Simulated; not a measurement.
The system is BaO.

```
Ba O
1.0
     3.81863    0.00000    0.00000
    -1.90932    3.30703    0.00000
     0.00000    0.00000    6.65420
Ba O
2 2
Direct
  0.66667 0.33333 0.75000
  0.33333 0.66667 0.25000
  0.00000 0.00000 0.00000
  0.00000 0.00000 0.50000
```

The cell comes from a database or a generator and needn't be the stable form of this composition.

Base run:

- Program: an electronic-structure code
- Functional: PBE0
- Potentials or basis: built-in PAW
- Cutoff: 420 eV (not typed: the program's choice for these potentials)
- k mesh: 6 × 6 × 4
- Occupations: fermi-dirac, width 0.05 eV
- Spin: no spin polarisation

Its results: band gap on the k mesh 4.52 eV, indirect (least direct gap 4.58 eV); pressure -2.0 GPa.

Task: The run is repeated on the same cell with these changes: functional from PBE0 to HSE06. What comes out?

Result: Band gap on the k mesh 3.79 eV, indirect (least direct gap 3.85 eV); pressure -2.0 GPa.

Caveats: spin-orbit coupling is left out, which moves the levels of the heavy elements; the PAW data sets come from PBE, with cores solved anew for the run's functional, which leaves a small shift of forces and pressure; the thresholds are loose for stress.

Wall times with 4 atoms in the input: PBE0 band structure, 85 s; HSE06 band structure, 1.7 min. They ran on one NVIDIA H100 GPU, with 2 threads of AMD EPYC 7R13 (Zen 3). This isn't a like-for-like benchmark. The hosts were shared with other jobs. The program was a development build.
